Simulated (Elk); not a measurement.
Two Elk runs on I. Computed with DFT, LDA (Perdew-Zunger), all-electron APW+lo, Dirac cores, scalar-relativistic bands in Elk 11.2.3 with local patches.

Command: `OMP_NUM_THREADS=1 elk` The run took about 48 s on 1 thread of a shared machine.

```
tasks
  0
  110
  115
  33
  43
  53

xctype
  2

rgkmax
  9

gmaxvr
  12

lmaxapw
  10

lmaxo
  8

lmaxi
  4

nrmtscf
  2

nempty
  8

epspot
  1e-07

epsengy
  1e-05

maxscl
  60

swidth
  0.001

stype
  3

lradstp
  4

mixtype
  3

hmaxvr
  6

tforce
  .true.

autolinengy
  .true.

sppath
  './'

avec
  -3.05654885863 3.05654885863 8.05931909411
  3.05654885863 -3.05654885863 8.05931909411
  3.05654885863 3.05654885863 -8.05931909411

atoms
  1
  'I.in'
  1
  0.000000000000 0.000000000000 0.000000000000   0.000 0.000 0.000

ngridk
  10 10 10

plot3d
  0 0 0
  1 0 0
  0 1 0
  0 0 1
  25 25 25
```

Muffin-tin radii in the species files: I 2.60 bohr.

This run converged; total energy -7113.2934 Ha, charge error 0.0002 e; sphere charges I 50.78 e; gap none; I core levels 1s 32919.3, 2s 5081.2, 2p1/2 4769.5, 2p3/2 4471.1, 3s 1020.9, 3p1/2 891.9, 3p3/2 835.7, 3d3/2 607.4, 3d5/2 595.6, 4s 174.7, 4p1/2 129.6, 4p3/2 118.6 eV below the Fermi level; 16 SCF iterations.

A second input differs as follows:

```diff
@@ -3,7 +3,4 @@
   110
   115
-  33
-  43
-  53
 
 xctype
@@ -17,8 +14,8 @@
 
 lmaxapw
-  10
+  6
 
 lmaxo
-  8
+  9
 
 lmaxi
@@ -78,10 +75,3 @@
   10 10 10
 
-plot3d
-  0 0 0
-  1 0 0
-  0 1 0
-  0 0 1
-  25 25 25
 
-
```

**Question.** What is wrong with it, and what happens?

**Answer.** The fault: lmaxo larger than lmaxapw. The run refused before any iteration.
```
Error(init0): lmaxo > lmaxapw : 9 6
```
